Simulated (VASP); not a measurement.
Here is a VASP 6.6.1 calculation.

Contents of INCAR:

```
PREC     = Accurate       # precision mode
ENCUT    = 520            # plane-wave cutoff, eV
EDIFF    = 1E-6           # SCF threshold, eV
ISMEAR   = 0              # smearing method
SIGMA    = 0.05           # smearing width, eV
LREAL    = F              # projectors in reciprocal space
LASPH    = T              # aspherical terms in the spheres
NELM     = 100            # most SCF steps
ALGO     = Normal         # electronic algorithm
ISIF     = 2              # what is computed and relaxed
LWAVE    = F              # write WAVECAR
LCHARG   = F              # write CHGCAR
GGA      = PE             # functional
NBANDS   = 46             # bands
```

Contents of KPOINTS:

```
Automatic mesh
0
Gamma
  6 6 6
```

File POSCAR:

```
InAgSe2
1.0
   -3.0450000000      3.0450000000      5.8350000000
    3.0450000000     -3.0450000000      5.8350000000
    3.0450000000      3.0450000000     -5.8350000000
In Ag Se
2 2 4
Cartesian
    3.0450000000      0.0000000000      2.9175000000
    0.0000000000      0.0000000000      5.8350000000
    0.0000000000      3.0450000000      2.9175000000
    0.0000000000      0.0000000000      0.0000000000
    1.5225000000     -1.5225000000      4.3762500000
    1.5225000000      1.5225000000      7.2937500000
   -1.5225000000      1.5225000000      4.3762500000
    1.5225000000      1.5225000000      1.4587500000
```

Potentials or basis: VASP PAW PBE potentials, release 54 (In_d, Ag, Se).

Command:

```console
$ cat potpaw_PBE.54/In_d/POTCAR potpaw_PBE.54/Ag/POTCAR potpaw_PBE.54/Se/POTCAR > POTCAR
$ mpirun -np 1 vasp_std > vasp.out
```

Task: Predict the pressure.

Result: 3.6 GPa.

Task: What does it give for the band gap on the k mesh?

Result: 0.06 eV, direct.

Task: Predict the largest force.

Result: 0.052 eV/Å.

Forces on the atoms (eV/Å):
```
In   0.000  0.000  0.000
In   0.000  0.000  0.000
Ag   0.000  0.000  0.000
Ag   0.000  0.000  0.000
Se   0.000  0.052  0.000
Se  -0.052  0.000  0.000
Se   0.000 -0.052  0.000
Se   0.052  0.000  0.000
```

Caveat: spin-orbit coupling is left out, which moves the levels of the heavy elements; the cell's inner coordinates are idealised or old, which leaves forces on the atoms.

Run time: the PBE single point behind this (8 atoms in its input) took 13 min of wall time on one MPI rank of AMD EPYC 7R43 (Zen 3). The host was shared, so the time is rough.
